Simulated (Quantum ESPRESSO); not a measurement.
**CaC2 under changes of volume**

One of the cells (15.974 Å³/atom); the others are scaled copies at fixed shape and fractional positions:

```
Ca C
1.0
    -1.93430    1.93430    3.20211
     1.93430   -1.93430    3.20211
     1.93430    1.93430   -3.20211
Ca C
1 2
Direct
  0.00000 0.00000 0.00000
  0.40211 0.40211 0.00000
  0.59789 0.59789 0.00000
```

The cell comes from a database or a generator and needn't be the stable form of this composition.

```yaml
Program: Quantum ESPRESSO 7.5
Functional: PBEsol
Potentials_or_basis: GBRV 1.5 PBEsol
Cutoff: 612 eV
Density_cutoff: 4898 eV
k_mesh: 10 × 10 × 10
Occupations: fermi-dirac, width 0.05 eV
Spin: no spin polarisation
```

```tsv
volume (Å³/atom)	energy over the lowest point (meV/atom)	pressure (GPa)	gap on the mesh (eV)
15.016	12.71	5.4	1.07
15.335	4.08	3.0	1.12
15.655	0.00	0.9	1.16
15.974	0.05	-1.1	1.20
16.294	?	?	?
16.613	11.01	-4.5	1.28
16.933	21.26	-6.0	1.31
```

Q: What does the run at 16.294 Å³/atom give?

A: Energy over the lowest point 3.83 meV/atom; pressure -2.9 GPa; gap on the mesh 1.24 eV.

Worked out: A Birch-Murnaghan fit of order 3 (a polynomial in V^(-2/3)) to the other rows has its minimum at 15.81 Å³/atom with B0 = V·E''(V) = 98 GPa and B' = 3.9 at fixed shape and positions, which overstates the stiffness. It gives 3.85 meV/atom at 16.294 Å³/atom, against the run's 3.83, and -dE/dV = -2.8 GPa, against -2.9. A straight line through the other rows of the gap, of slope 2 eV per unit of ln V, gives 1.24 eV, against the run's 1.24.

Energies are extrapolated to zero smearing.

A mesh can miss the band edges.

Run times: 7 timed runs behind this (PBEsol single point; inputs of 3 atoms) needed 9.2 to 9.9 s of wall time each (median 9.8 s), on 2 MPI ranks of AMD EPYC 9R45 (Zen 5). Launch command: `OMP_NUM_THREADS=1 mpirun -n 2 pw.x -nk 2 -in pw.in > pw.out`. The hosts were shared with other jobs, which can slow a run.
